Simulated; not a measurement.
Here is a calculation.

File input.yaml:

```yaml
crystal:
  lattice:
    - [2.97732247, 0.0, 0.0]
    - [0.0, 2.97732247, 0.0]
    - [0.0, 0.0, 2.97732247]
  atoms:
    - { symbol: Rh, position: [0.5, 0.5, 0.5] }
    - { symbol: Al, position: [0.0, 0.0, 0.0] }
hamiltonian:
  xc: pbesol
  pseudopotentials: { kind: paw }
kpoints:
  mp_grid: { grid: [9, 9, 9] }
scf:
  occupations: { method: fermi_dirac, width: 0.05 }
output:
  forces: true
  stress: true
  eigenvalues: true
relax:
  f_tol: 0.01
  max_steps: 40
  cell: { stress_tol: 0.05 }
```

Potentials or basis: built-in PAW.

The run is started by

```console
$ dft run input.yaml --threads 2 --pin off --max-ram 5632MiB --backend cpu --events-out ev --progress --plain --runs-dir out
```

(1) What does it give for the band gap on the k mesh?

(2) Estimate the relaxed cell.

Results:

(1) none (metal or under the smearing width).

(2) a = 2.972 Å, b = 2.972 Å, c = 2.972 Å, α = 90.00°, β = 90.00°, γ = 90.00°.

The PBEsol cell relaxation behind this (2 atoms in its input) took 2 s (wall time) on 2 threads of Arm Neoverse V2, with a peak memory of 0.28 GiB. The host was shared, and the program was a development build.
